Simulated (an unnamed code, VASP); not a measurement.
**Cu3O2 in VASP and in the unnamed code**

```
Cu O
1.0
    -2.02298    2.02298    3.67362
     2.02298   -2.02298    3.67362
     2.02298    2.02298   -3.67362
Cu O
3 2
Direct
  0.00000 0.00000 0.00000
  0.75000 0.25000 0.50000
  0.25000 0.75000 0.50000
  0.50000 0.00000 0.50000
  0.00000 0.50000 0.50000
```

The cell comes from a database or a generator and needn't be the stable form of this composition.

Alike in both runs: task single point; functional PBEsol; k mesh 9 × 9 × 9; occupations fermi-dirac, width 0.05 eV; no spin polarisation.

```csv
,VASP,unnamed code
version,VASP 6.6.1,unnamed code
potentials or method,"VASP PAW PBE potentials, release 64 (Cu, O)",unnamed-code PAW
plane-wave cutoff (eV),520,420
valence electrons in the cell,45,69
```

|  | VASP | unnamed code | unnamed code less VASP |
| --- | --- | --- | --- |
| gap on the k mesh at the Fermi level (eV) | none | none | - |
| pressure (GPa) | -5.4 | -6.2 | -0.77 |
| largest component of the traceless stress (GPa) | 2.03 | 2.78 | +0.748 |

A gap of «none» marks a metal or a gap that the smearing closes. The two sets of potentials don't hold the same shells in valence.

Caveats: an odd number of electrons without spin polarisation forces a metal; a magnetic or distorted state may lie lower; the run has no spin polarisation; semilocal functionals often make such compounds metallic where correlation or magnetic order opens a gap, which also shifts bond lengths; the PAW data sets were made with another functional, which shifts forces and pressure a little (VASP); the pressure holds a Pulay correction of +0.5 GPa for the finite cutoff (unnamed code); the PAW data sets come from PBE, with cores solved anew for the run's functional, which leaves a small shift of forces and pressure (unnamed code). With open d or f shells a metallic result of PBEsol can be an artefact of self-interaction; +U or a hybrid may open a gap.

Run times:

|  | VASP | unnamed code |
| --- | --- | --- |
| wall time | not given | 6 s |
| run on | 2 cores (one MPI rank each) | 1 thread |
| processor | Intel Xeon 6975P-C (Granite Rapids) | Intel Xeon at 2.3 GHz |
| launch command | `mpirun -np 2 vasp_std > vasp.out` | `dft run input.yaml --threads 1 --pin off --max-ram 3584MiB --backend cpu --events-out ev --progress --plain --runs-dir out` |

Each run was timed once on a host shared with other jobs, which can slow it. A time includes anything else that the run computed. The unnamed code was a development build.
